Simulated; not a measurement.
**LaSb: the effect of functional**

Crystal: LaSb.

```
CELL_PARAMETERS angstrom
0.00000 3.20114 3.20114
3.20114 0.00000 3.20114
3.20114 3.20114 0.00000
ATOMIC_POSITIONS crystal
La 0.00000 0.00000 0.00000
Sb 0.50000 0.50000 0.50000
```

The cell isn't the ideal one: volume scaled by 0.96.

Alike in all runs:

| Property | Result |
| --- | --- |
| Program | unnamed code |
| Task | single point |
| Potentials or basis | built-in PAW |
| k mesh | 7 × 7 × 7 |
| Occupations | fermi-dirac, width 0.05 eV |
| Spin | no spin polarisation |

Q: One run gave: pressure 0.0 GPa. Which functional did it use?
A. r2SCAN
B. LDA
C. PBEsol

A: B.

```tsv
functional	cutoff	pressure (GPa)
LDA	420 eV (not typed: the program's choice for these potentials)	0.0
PBEsol	420 eV (not typed: the program's choice for these potentials)	1.5
r2SCAN	500 eV (not typed: the program's choice for these potentials)	4.8
```

Caveats: the PAW data sets come from PBE, with cores solved anew for the run's functional, which leaves a small shift of forces and pressure; the magnetic or orbital state may not be the lowest (some runs).

Wall time of the runs with 2 atoms in the input: LDA single point, 0.7 s; PBEsol single point, 0.97 s; r2SCAN single point, 1.8 s. They ran on 2 threads of Intel Xeon 6975P-C (Granite Rapids). Each time covers all that its run computed. The hosts were shared, so the times are rough. The program was a development build.
